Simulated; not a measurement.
# TiNi (Pm-3m): equation of state

One table from this session's results is given with a row withheld; the runs are named, their logs left out.

Program: an electronic-structure code. Level of theory: DFT PBE, scalar-relativistic, plane waves, PAW. These are calculated values, not measurements.

2 further runs of the same task are left out: 2 that didn't finish. Runs told in other sessions of the task aren't counted.

### The structure to begin with

It takes space group Pm-3m (No. 221, cubic). The conventional cell has a = 3.010 Å, b = 3.010 Å, c = 3.010 Å, α = 90.00°, β = 90.00°, γ = 90.00°. Ti (site symmetry m-3m) is surrounded by 8 Ni at 2.61 Å. Around Ni (site symmetry m-3m) lie 8 Ti at 2.61 Å.

Structure file:

```
CELL_PARAMETERS angstrom
3.00993 0.00000 0.00000
0.00000 3.00993 0.00000
0.00000 0.00000 3.00993
ATOMIC_POSITIONS crystal
Ti 0.50000 0.50000 0.50000
Ni 0.00000 0.00000 0.00000
```

This cell comes from an earlier session at PBE: 13.634 Å³/atom at 0.07 GPa, on a 12×12×12 mesh.

Volume factors to run: 0.980, 1.020, 0.960, 1.040, 1.070, 1.100, 0.945.

The first run:

input.yaml reads:

```yaml
crystal:
  lattice:
    - [2.9897258893, 0.0, 0.0]
    - [0.0, 2.9897258893, 0.0]
    - [0.0, 0.0, 2.9897258893]
  atoms:
    - { symbol: Ti, position: [0.5, 0.5, 0.5] }
    - { symbol: Ni, position: [0.0, 0.0, 0.0], spin: 0.05 }
basis:
  ecutwfc: 420
  ecutrho_ratio: 4
kpoints:
  mp_grid: { grid: [12, 12, 12] }
hamiltonian:
  xc: pbe
scf:
  occupations: { method: gaussian, width: 0.05 }
output:
  forces: true
  stress: true
  eigenvalues: true
  populations: true
magnetization:
  spin_polarized: true
```

Launch:

```console
dft run input.yaml --threads 4 --pin off --max-ram 7168MiB --backend cpu --events-out ev --progress --plain --runs-dir out
```

Among the steps run: Volume × 0.980; At 1.020 of the relaxed volume; Scaling the volume by 0.960; Scaling the volume by 1.040; At 1.070 of the relaxed volume; At 1.100 of the relaxed volume; At 0.945 of the relaxed volume.

One table of the session follows, with a row left open; its other results are not shown here.

It belongs to the step «Energy and pressure against volume». 

```
volume (Å³/atom)  energy (meV/atom)  pressure (GPa)  moment of atom 1 (μB)
          12.885              22.74           10.19                   0.00
          13.089              11.75            7.13                   0.00
          13.362               2.90            3.40                   0.00
          13.634               0.00            0.07                   0.05
          13.907               2.48           -2.94                   0.09
          14.180                  ?               ?                      ?
          14.589              28.85           -9.21                   0.15
          14.998              56.28          -12.26                   0.17
```

Estimate the missing values for volume (Å³/atom) = 14.180.

Worked estimate for «energy (meV/atom)». A straight line through the neighbours (13.907, 2.48) and (14.589, 28.85) gives 2.48 + (28.85 − 2.48) × (14.180 − 13.907) / (14.589 − 13.907) = 13.04; a parabola fitted to 4 rows on both sides gives 10.04.

**Answer.** energy (meV/atom): 9.82; pressure (GPa): -5.65; moment of atom 1 (μB): 0.11. In «energy (meV/atom)» the line misses by +3.22 and the parabola by +0.22.

Limits of these values: Warnings in the runs' records: seeded moment not kept.

Time and hardware: 8 of the runs behind this (inputs of 2 atoms) took 5.8 to 21 s of wall time each (median 6.7 s), on 4 threads of Arm Neoverse V1. The hosts were shared, and the program was a development build.
